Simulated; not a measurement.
Geometry optimisation: input, command and trajectory.

```yaml
crystal:
  lattice:
    - [2.8049070299, 0.0, 0.0]
    - [-1.4024535149, 2.4291207432, 0.0]
    - [0.0, 0.0, 4.3400101402]
  atoms:
    - { symbol: Li, position: [0.0, 0.0, 0.5] }
    - { symbol: Pt, position: [0.6666666667, 0.3333333333, 0.0] }
basis:
  ecutwfc: 420
kpoints:
  mp_grid: { grid: [18, 18, 10] }
hamiltonian:
  xc: pbe
scf:
  occupations: { method: gaussian, width: 0.1 }
output:
  forces: true
  stress: true
  eigenvalues: true
relax:
  adjacent_minimum: "off"
  f_tol: 0.01
  max_steps: 30
  cell: { stress_tol: 0.1, fix: [volume] }
```

```bash
dft run input.yaml --threads 1 --pin off --max-ram 2560MiB --backend cpu --events-out ev --progress --plain --runs-dir out
```

Level of theory: DFT PBE, scalar-relativistic, plane waves, PAW.

The volume is held at 1.06 times that of the relaxed cell.

Of 4 frames 3 are shown, positions in Å and forces in eV/Å; the SCF threshold varies from step to step. Steps run on the plane waves of an earlier cell, with a Pulay correction in the pressure. The basis is chosen afresh for the last frame, the zero of the energies, and at times for earlier ones too; energy and pressure step there, also at an unchanged geometry.

```xyz
2
Lattice="2.8049 0.0000 0.0000 -1.4025 2.4291 0.0000 0.0000 0.0000 4.3400" Properties=species:S:1:pos:R:3:forces:R:3 pbc="T T T" step=1 free_energy_over_end_meV_per_atom=0.38 pressure_GPa=-5.81
Li    0.0000    0.0000    2.1700    0.0000    0.0000    0.0000
Pt    1.4025    0.8097    0.0000    0.0000    0.0000    0.0000
2
Lattice="2.7936 0.0000 0.0000 -1.3968 2.4193 0.0000 0.0000 0.0000 4.3752" Properties=species:S:1:pos:R:3:forces:R:3 pbc="T T T" step=2 free_energy_over_end_meV_per_atom=0.03 pressure_GPa=-5.44
Li    0.0000    0.0000    2.1876    0.0000    0.0000    0.0000
Pt    1.3968    0.8064    0.0000    0.0000    0.0000    0.0000
2
Lattice="2.7964 0.0000 0.0000 -1.3982 2.4218 0.0000 0.0000 0.0000 4.3663" Properties=species:S:1:pos:R:3:forces:R:3 pbc="T T T" step=4 free_energy_over_end_meV_per_atom=0.00 pressure_GPa=-5.54
Li    0.0000    0.0000    2.1832    0.0000    0.0000    0.0000
Pt    1.3982    0.8073    0.0000    0.0000    0.0000    0.0000
```

It took 43 s on 1 thread of Arm Neoverse V1 (shared host), peak memory 0.4 GiB.

Spin–orbit coupling is left out, which can shift energies with elements as heavy as these.